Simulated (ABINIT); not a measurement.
Crystal: RuW.

```
W Ru
1.0
     2.76681    0.00000    0.00000
    -1.38340    2.39613    0.00000
     0.00000    0.00000    4.46224
W Ru
1 1
Direct
  0.66667 0.33333 0.00000
  0.00000 0.00000 0.50000
```

The cell comes from a database or a generator and needn't be the stable form of this composition.

Base run:

| Quantity | Value |
| --- | --- |
| Program | ABINIT 10.8.3 (patched build) |
| Functional | PBEsol |
| Potentials or basis | PseudoDojo NC SR PBEsol v0.4.1 standard |
| Cutoff | 1034 eV |
| k mesh | 18 × 18 × 10, shifted |
| Occupations | methfessel-paxton, width 0.1 eV |
| Spin | no spin polarisation |

Its results: pressure -5.7 GPa.

Q: The run is repeated on the same cell with these changes: k mesh from 18 × 18 × 10, shifted to 8 × 8 × 4; occupations from methfessel-paxton, width 0.1 eV to fermi-dirac, width 0.05 eV. What comes out?

A: Pressure -6.5 GPa.

Of two timed runs behind this (inputs of 2 atoms), the shorter took 9.7 s of wall time and the longer 2.5 min, on 4 MPI ranks of AMD EPYC 9R45 (Zen 5). Of these: PBEsol single point, 9.7 s. The hosts were shared with other jobs.
